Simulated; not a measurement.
Crystal: ThSi2.

```
Th Si
1.0
    -2.14552    2.06300    7.17300
     2.14552   -2.06300    7.17300
     2.14552    2.06300   -7.17300
Th Si
2 4
Direct
  0.75000 0.25000 0.50000
  0.00000 0.00000 0.00000
  0.58350 0.58350 0.00000
  0.33350 0.83350 0.50000
  0.16650 0.66650 0.50000
  0.41650 0.41650 0.00000
```

The cell isn't the ideal one: strained by +4 %.

| Property | Result |
| --- | --- |
| Program | unnamed code |
| Task | relaxation of the atoms |
| Functional | PBE |
| Potentials or basis | built-in PAW |
| Cutoff | 420 eV (not typed: the program's choice for these potentials) |
| k mesh | 7 × 7 × 7 |
| Occupations | fermi-dirac, width 0.05 eV |
| Spin | no spin polarisation |

At the start: volume 21.17 Å³/atom.

Question: Where does the relaxation end?

Answer: Over 5 steps the energy falls by 2.0 meV/atom; space group Imma (No. 74, to 0.05 Å).

Step by step:
```tsv
step	energy change (eV)	largest force (eV/Å)
1	0.0000	0.2107
2	-0.0082	0.1208
3	-0.0120	0.0355
4	-0.0121	0.0058
5	-0.0121	0.0058
```

Final structure:
```
CELL_PARAMETERS angstrom
-2.14552 2.06300 7.17300
2.14552 -2.06300 7.17300
2.14552 2.06300 -7.17300
ATOMIC_POSITIONS crystal
Th 0.74917 0.24917 0.50000
Th 0.00083 0.00083 0.00000
Si 0.58142 0.58142 0.00000
Si 0.33591 0.83591 0.50000
Si 0.16858 0.66858 0.50000
Si 0.41409 0.41409 0.00000
```

Caveat: the thresholds are loose for stress.

Timing: the PBE relaxation behind this (6 atoms in its input) took 38 s of wall time on 2 threads of Arm Neoverse V1, with a peak memory of 0.5 GiB. The command was `dft run input.yaml --threads 2 --pin off --max-ram 5632MiB --backend cpu --events-out ev --progress --plain --runs-dir out`. The host was shared, so the time is rough. The program was a development build.
